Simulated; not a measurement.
# EuSi under changes of volume

One of the cells (25.194 Å³/atom); the others are scaled copies at fixed shape and fractional positions:

```
Eu Si
1.0
     2.30182   -5.54670    0.00000
     2.30182    5.54670    0.00000
     0.00000    0.00000    3.94655
Eu Si
2 2
Direct
  0.85819 0.14181 0.25000
  0.14181 0.85819 0.75000
  0.56507 0.43493 0.25000
  0.43493 0.56507 0.75000
```

The cell comes from a database or a generator and needn't be the stable form of this composition.

| Property | Result |
| --- | --- |
| Program | unnamed code |
| Functional | PBE |
| Potentials or basis | built-in PAW |
| Cutoff | 420 eV (not typed: the program's choice for these potentials) |
| k mesh | 6 × 6 × 7 |
| Occupations | fermi-dirac, width 0.05 eV |
| Spin | collinear spin, ferromagnetic start |
| Starting moments | [7.0, 7.0, 0.0, 0.0] μB |

```csv
volume (Å³/atom),energy over the lowest point (meV/atom),pressure (GPa),moment (μB per cell),largest force (eV/Å)
23.682,9.04,2.8,14.18,0.332
24.186,2.48,1.4,14.20,0.270
24.690,0.00,0.2,14.21,0.213
25.194,1.19,-0.9,14.22,0.161
25.698,5.66,-1.9,14.23,0.112
26.202,?,?,?,?
26.705,23.15,-3.6,14.24,0.162
```

Q: What does the run at 26.202 Å³/atom give?

A: Energy over the lowest point 13.09 meV/atom; pressure -2.8 GPa; moment 14.23 μB per cell; largest force 0.133 eV/Å.

Worked out: A Birch-Murnaghan fit of order 3 (a polynomial in V^(-2/3)) to the other rows has its minimum at 24.77 Å³/atom with B0 = V·E''(V) = 56 GPa and B' = 4.3 at fixed shape and positions, which overstates the stiffness. It gives 13.09 meV/atom at 26.202 Å³/atom, against the run's 13.09, and -dE/dV = -2.8 GPa, against -2.8. A straight line through the other rows of the moment, of slope 0.0193 μB per Å³/atom, gives 14.24 μB, against the run's 14.23.

Energies are extrapolated to zero smearing.

Caveats: without U or exact exchange the f levels are misplaced, which can shift volumes.

Timing: 7 timed runs behind this (PBE single point; inputs of 4 atoms) took 29 to 35 s of wall time each (median 33 s), on 2 threads of Arm Neoverse N1. Launch command: `dft run input.yaml --threads 2 --pin off --max-ram 5120MiB --backend cpu --events-out ev --progress --plain --runs-dir out`. The hosts were shared, so the times are rough. The program was a development build.
